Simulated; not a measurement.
**Sb₂Au: what changed settings do**

The reference input for the program (plane-wave DFT with PAW):

```yaml
crystal:
  lattice:
    - [0.0, 3.328, 3.328]
    - [3.328, 0.0, 3.328]
    - [3.328, 3.328, 0.0]
  atoms:
    - { symbol: Sb, position: [0.25, 0.25, 0.25] }
    - { symbol: Sb, position: [0.75, 0.75, 0.75] }
    - { symbol: Au, position: [0.0, 0.0, 0.0] }
basis:
  ecutwfc: 420
kpoints:
  mp_grid: { grid: [4, 4, 4] }
hamiltonian:
  xc: pbe
scf:
  occupations: { method: gaussian, width: 0.1 }
output:
  forces: true
  stress: true
  eigenvalues: true
```

Command:

```bash
dft run input.yaml --threads 1 --pin off --max-ram 1331MiB --backend cpu --events-out ev --progress --plain --runs-dir out
```

The run converges in 6 SCF iterations on 8 irreducible k-points: pressure 9.25 GPa, no gap.

The inputs are trials, many of them unsound on purpose. Their numbers show the effect of the settings and aren't properties of the material. Each trial's input is given as a difference from the reference's; energies are extrapolated to zero smearing where there is one, and pressure is positive in compression.

Trial 1:

```diff
 hamiltonian:
-  xc: pbe
+  xc: lda
 scf:
+  mixing: { algorithm: msr1, beta: 0.76, ndim: 20 }
+  max_iter: 95
+accuracy: high
```

The run converges in 8 SCF iterations on 8 irreducible k-points: pressure 2.93 GPa, no gap.

Trial 2:

```diff
 crystal:
   atoms:
-    - { symbol: Sb, position: [0.25, 0.25, 0.25] }
+    - { symbol: Sb, position: [0.25, 0.25, 0.25], spin: 0.1 }
 basis:
-  ecutwfc: 420
+  ecutwfc: "16 Ha"
 kpoints:
-  mp_grid: { grid: [4, 4, 4] }
+  mp_grid: { grid: [2, 2, 2] }
 scf:
+  lower_state_search: "off"
+  n_extra_bands: 2.5
+  mixing: { algorithm: anderson }
+  max_iter: 60
 output:
+  populations: true
+magnetization:
+  spin_polarized: true
+  magnetic_field: 100
```

The program refuses the input:

```text
Error: YAML parse error: error: line 19 column 18: invalid u64
```

Next try, with these keys changed back:

```diff
 scf:
-  n_extra_bands: 2.5
```

The run converges in 21 SCF iterations on 3 irreducible k-points: pressure 10.53 GPa, no gap, cell moment 0.00 μB (in the typed magnetic field). It warns that the count of filled bands differs between k-points; that the starting moments were lost; that the state wasn't tested for a lower one.

Trial 3:

```diff
 basis:
-  ecutwfc: 420
+  ecutwfc: 250
+  ecutrho_ratio: 5
 kpoints:
+  band_path: { path: [[0, 0, 0], [0.5, 0, 0], [0.5, 0.5, 0.5]], npoints: 8 }
+magnetization:
+  spin_polarized: true
```

The run converges in 12 SCF iterations on 8 irreducible k-points: energy 1.21 eV per atom above the reference, pressure 11.06 GPa (unreliable at so low a cutoff), no gap, cell moment 0.00 μB. It warns that the cutoff lies under the recommended one, 420 eV for these potentials; that no starting moments were given.

Wall-clock times with 3 atoms in the input, where recorded: LDA single point, 4 s; PBE single point (3 runs), 3 to 8.6 s each. They ran on one thread (processor not recorded). The times give a sense of scale, and aren't a controlled comparison. The program was a development build.
